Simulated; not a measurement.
**GeS (Cmcm) under strain**

GeS (Cmcm) from a database structure, relaxed with r2SCAN+rVV10. Space group Cmcm (No. 63), orthorhombic; a = 3.853 Å, b = 10.854 Å, c = 3.843 Å in the conventional setting, 20.09 Å³ an atom. Around Ge lie 5 S at 2.36–2.72 Å; around S lie 5 Ge at 2.36–2.72 Å.

The axes x, y and z are those of this cell:
```yaml
crystal:
  lattice:
    - [1.92651, -5.42684, 0.00000]
    - [1.92651, 5.42684, 0.00000]
    - [0.00000, 0.00000, 3.84258]
  atoms:
    - { symbol: Ge, position: [0.86453, 0.13547, 0.25000] }
    - { symbol: Ge, position: [0.13547, 0.86453, 0.75000] }
    - { symbol: S, position: [0.64752, 0.35248, 0.25000] }
    - { symbol: S, position: [0.35248, 0.64752, 0.75000] }
```

Unstrained: PBE gives an indirect gap of 0.395 eV, from k = (-1/2, -1/2, 0.340) to Y; the least direct gap is 0.955 eV at k = (-1/2, -1/2, 0.340). r2SCAN gives an indirect gap of 0.539 eV, from k = (-1/2, -1/2, 0.340) to Y; the least direct gap is 1.194 eV at k = (-1/2, -1/2, 0.340). The HSE06 gap is indirect, 0.825 eV (k = (-1/2, -1/2, 0.340) to Y), below the direct gap of 1.457 eV at k = (-1/2, -1/2, 0.340). Meshes: PBE 8×8×6, r2SCAN 8×8×6, HSE06 6×6×4. Strains are changes of length per length, and xy shears are angles. After each strain the atoms were relaxed again with r2SCAN+rVV10 within the symmetry that the strain leaves, so tilts or polar shifts that break it weren't tested; points keep the names that they have in the unstrained zone. Spin-unpolarised throughout; all numbers are computed.

Changes of the least gap in eV (an overlap counts as a negative gap):
```json
{"strain": "uniaxial -2.08 % along z", "volume change (%)": "-2.1", "space group": "Cmcm", "PBE": "-0.196", "r2SCAN": "-0.214", "HSE06": "-0.222"}
{"strain": "xy shear, engineering strain (angle) -0.52 %", "volume change (%)": "0.0", "space group": "P2_1/m", "PBE": "+0.001", "r2SCAN": "+0.001", "HSE06": "+0.001"}
{"strain": "uniaxial -4.86 % along y", "volume change (%)": "-4.9", "space group": "Cmcm", "PBE": "+0.103", "r2SCAN": "+0.117", "HSE06": "+0.105"}
{"strain": "biaxial +0.42 % in x and y, z held", "volume change (%)": "+0.8", "space group": "Cmcm", "PBE": "+0.049", "r2SCAN": "+0.054", "HSE06": "+0.060"}
```

Uniaxial -2.08 % along z, other directions held. HSE06: the gap goes from 0.825 to 0.603 eV (-0.222 eV); the edges go from (-1/2, -1/2, 0.340) → Y to (1/2, -1/2, 0.336) → Y. Stress change with PBE, compression positive: xx +1.16, yy -0.02, zz +2.41 GPa.

Xy shear, engineering strain (angle) -0.52 %. HSE06: the gap goes from 0.825 to 0.826 eV (+0.001 eV). Stress change with PBE, compression positive: xx 0.00, yy +0.01, zz 0.00, xy +0.07 GPa.

Uniaxial -4.86 % along y, other directions held. HSE06: the gap goes from 0.825 to 0.930 eV (+0.105 eV); the edges go from (-1/2, -1/2, 0.340) → Y to (-1/2, -1/2, 0.320) → Y. Stress change with PBE, compression positive: xx +0.36, yy +4.16, zz +0.22 GPa.

Biaxial +0.42 % in x and y, z held. HSE06: the gap goes from 0.825 to 0.885 eV (+0.060 eV). Stress change with PBE, compression positive: xx -0.49, yy -0.21, zz -0.22 GPa.

Spin-orbit coupling is left out.

Where an edge lies off the special points, it is a point of the mesh or the k point where a search put PBE's edge or least direct gap, reused for the other functionals, whose own edges may lie a little apart.

Coordinates of k points refer to the reciprocal vectors of the primitive cell of the runs.

The meshes of the hybrids are coarse, so their gaps aren't converged to the digits shown.

Wall time of the runs with 4 atoms in the input: PBE single point (5 runs), 2.8 to 4.3 s each; r2SCAN single point (5 runs), 6.2 to 8.9 s each; HSE06 single point (5 runs), 2 to 2.4 min each. They ran on 4 threads of Intel Xeon Platinum 8259CL (Skylake/Cascade Lake). Launch command: `dft run input.yaml --threads 4 --pin off --max-ram 4608MiB --backend cpu --events-out ev --progress --plain --runs-dir out`. This isn't a like-for-like benchmark. The hosts were shared, so the times are rough. The program was a development build.
